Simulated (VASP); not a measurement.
The system is HgS.

```
Hg S
1.0
     0.00000    2.92585    2.92585
     2.92585    0.00000    2.92585
     2.92585    2.92585    0.00000
Hg S
1 1
Direct
  0.00000 0.00000 0.00000
  0.75000 0.75000 0.75000
```

Measurements of this composition are mostly on another form, of space group No. 152.

| Quantity | Value |
| --- | --- |
| Program | VASP 6.6.1 |
| Task | relaxation of cell and atoms |
| Functional | PBE |
| Potentials or basis | VASP PAW PBE potentials, release 64 (Hg, S) |
| Cutoff | 600 eV |
| k mesh | 6 × 6 × 6 |
| Occupations | fermi-dirac, width 0.05 eV |
| Spin | spin-orbit coupling, no magnetisation |

At the start: pressure 4.2 GPa; volume 25.05 Å³/atom.

Task: How do energy, volume and symmetry change on relaxing?

Result: Over 3 steps the energy falls by 21.6 meV/atom and the volume is 26.81 Å³/atom (+7.1 %); space group F-43m (No. 216, to 0.05 Å).

The path:
```csv
step,energy change (eV),largest force (eV/Å),pressure (GPa),volume (Å³)
1,0.0000,0.0000,4.17,50.09
2,-0.0381,0.0000,-1.19,54.98
3,-0.0432,0.0000,0.02,53.63
```

Final structure:
```
CELL_PARAMETERS angstrom
0.00000 2.99313 2.99313
2.99313 0.00000 2.99313
2.99313 2.99313 0.00000
ATOMIC_POSITIONS crystal
Hg 0.00000 0.00000 0.00000
S 0.75000 0.75000 0.75000
```

The PBE cell relaxation with spin-orbit coupling behind this (2 atoms in its input) needed 4.2 min of wall time on one MPI rank of AMD EPYC 9R14 (Zen 4). The command was `mpirun -np 1 vasp_ncl > vasp.out`. The host was shared with other jobs, which can slow a run.
